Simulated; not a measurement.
# Structure relaxation of CaHI

Computed with an electronic-structure code, DFT PBE, scalar-relativistic, plane waves, PAW.

The start is a database structure of CaHI, space group P4/nmm (No. 129).

The final relaxation ran on this input, with the default PAW datasets:

```yaml
crystal:
  lattice:
    - [4.0261377732, 0.0, 0.0]
    - [0.0, 4.0261377732, 0.0]
    - [0.0, 0.0, 9.5226215506]
  atoms:
    - { symbol: Ca, position: [0.0, 0.5, 0.1274059397] }
    - { symbol: Ca, position: [0.5, 0.0, 0.8725940603] }
    - { symbol: H, position: [0.0, 0.0, 0.0] }
    - { symbol: H, position: [0.5, 0.5, 0.0] }
    - { symbol: I, position: [0.0, 0.5, 0.7055624131] }
    - { symbol: I, position: [0.5, 0.0, 0.2944375869] }
basis:
  ecutwfc: 420
kpoints:
  mp_grid: { grid: [6, 6, 4] }
hamiltonian:
  xc: pbe
scf:
  occupations: { method: gaussian, width: 0.02 }
output:
  forces: true
  stress: true
  eigenvalues: true
relax:
  adjacent_minimum: "off"
  f_tol: 0.01
  max_steps: 80
  cell: { stress_tol: 0.05 }
```

Launched as:

```bash
dft run input.yaml --threads 1 --pin off --max-ram 2560MiB --backend cpu --events-out ev --progress --plain --runs-dir out
```

Time: 86 s on 1 thread of Arm Neoverse V1, with other jobs on the host, peak memory 0.44 GiB.

The program printed at the end:

```
SCF converged after 7 iterations
Free energy (F): -18698.024763 eV
Harris-Foulkes:  -18698.024763 eV  (|F-HF|=1.06e-10)
Internal energy: -18698.024763 eV  (E = F + TS)
E sigma→0 (E₀):  -18698.024763 eV
Fermi energy:    5.812258 eV
--- Per-component energies (eV) ---
  E_band       = -1110.983804
  E_kinetic    = 960.707315
  E_local      = -6168.099145  (includes V_loc(G=0)·N_el)
  E_nonlocal   = -51.307234
  E_hartree    = 2868.638482
  E_xc         = -549.870979
  E_vxc        = -624.494522  (∫ρ·V_xc dr)
  E_paw        = -11351.061855  (= ΣΔE_a)
  E_vpaw       = -965.064874  (= ΣTr[D̂ρ^β])
  E_aug_tail   = -0.002419  (compensation charges beyond the density's cutoff)
  E_ewald      = -4407.028928
  E_smearing   =  0.000000  (= −TS)
  E_closure    =  0.000000  (closes the sum)
  Σ components = -18698.024763   (vs F -18698.024763, Δ=0.00e0)
--- Forces (eV/Å), atoms counted from 1 ---
  atom   1  Ca     0.00000000     0.00000000    -0.00167786
  atom   2  Ca     0.00000000     0.00000000     0.00167786
  atom   3  H      0.00000000     0.00000000     0.00000000
  atom   4  H      0.00000000     0.00000000     0.00000000
  atom   5  I      0.00000000     0.00000000     0.00023251
  atom   6  I      0.00000000     0.00000000    -0.00023251
  max |Σ_I F_I| component: 6.51e-19 eV/Å
--- Stress (GPa, compression-positive) ---
       -0.004290       0.000000       0.000000
        0.000000      -0.004290       0.000000
        0.000000       0.000000       0.004728
  P = ⅓ Tr σ = -0.0013 GPa (-0.013 kbar)
--- Relaxed structure (6 steps of the walk, 6 accepted, 1 SCFs on fresh bases) ---
  F+E_penalty+E_count = -18698.02476300 eV   max|allowed force component| = 1.678e-3 eV/Å   (the final SCF, on the basis selected at the relaxed cell)
  cell:  # Å, volume = 159.2810 Å³
    - [4.022701, 0.000000, 0.000000]
    - [0.000000, 4.022701, 0.000000]
    - [0.000000, 0.000000, 9.843025]
  atoms:
    - { symbol: Ca, position: [0.000000, 0.5, 0.123514] }
    - { symbol: Ca, position: [0.5, 0.000000, 0.876486] }
    - { symbol: H, position: [0.000000, 0.000000, 0.000000] }
    - { symbol: H, position: [0.5, 0.5, 0.000000] }
    - { symbol: I, position: [0.000000, 0.5, 0.713619] }
    - { symbol: I, position: [0.5, 0.000000, 0.286381] }
```

Absolute energies hang on the potentials; compare differences alone.

The result has space group P4/nmm (No. 129). Ca has 4 H at 2.35 Å; H has 4 Ca at 2.35 Å and 4 H at 2.84 Å; around I lie 4 Ca at 3.27 Å, 4 H at 3.46 Å, 4 I at 4.02 Å and 1 Ca at 4.03 Å.

Against the elements it lies at -1.124 eV/atom. Energies over the elements count from the elements' standard structures at the same level (H₂ as a molecule), with no empirical corrections.

Weakly bound directions are ill-defined at this level, which has no dispersion term. Spin–orbit coupling is left out.

A structure relaxed within its symmetry needn't be a true minimum.